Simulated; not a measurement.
# Several inputs for Ca₄Al₆WO₁₆

Cell: a Materials Project structure (computed, not necessarily an observed phase), taken as it stands.

Space group I-43m (No. 217); a = 9.4602 Å.

```
site  Wyckoff  site symmetry       x       y       z
  Ca       8c            .3m  0.2490  0.2490  0.7510
  Al      12d           -4..  0.2500  0.5000  0.0000
   W       2a           -43m  0.0000  0.0000  0.0000
 O12      24g            ..m  0.9563  0.3466  0.3466
 O23       8c            .3m  0.3896  0.3896  0.3896
```

One atom of each set is listed; the run and its k-mesh use a cell of 27 atoms with edges of 8.19, 8.19, 8.19 Å.

Reference run. The numbers come from a DFT calculation (PBE, plane waves and PAW, scalar-relativistic, 420 eV cutoff, Γ-centred 3×3×3 k-points, Fermi–Dirac smearing 0.02 eV).

It gives V_zz (10²¹ V/m²) Ca 3.21 (η 0.00), O12 3.12 (η 0.55), Al 1.06 (η 0.00), among others. Each of these runs changes the input as listed (caps on SCF iterations aside):

A. kpoints.mp_grid.kspacing: not typed → 0.3
B. scf.occupations.width: 0.02 → not typed; scf.occupations.method: fermi_dirac → tetrahedron_uncorrected; kpoints.mp_grid.grid: [3, 3, 3] → [4, 4, 4]

(1) How does each run end, and how far do the gradients move?

## Answers

(1) 

```tsv
run	Ca V_zz (η)	O12 V_zz (η)	Al V_zz (η)	largest change of a gradient tensor, all atoms	note
A	–	–	–	–	refused: invalid value for `kpoints.mp_grid.kspacing`: mutually exclusive with `grid` — set one or the other
B	3.21 (0.00)	3.12 (0.55)	1.06 (0.00)	0.00	converged
```

Run B, the only one that finished, moves no gradient tensor by more than 0.01. Run A holds both a mesh and a spacing.

On the reference run: The largest force is 1.1 eV/Å, so the atoms aren't at the calculated equilibrium and relaxing them would move these values. Without spin–orbit coupling the gradients at and beside W can be off by some per cent, at some sites by more.
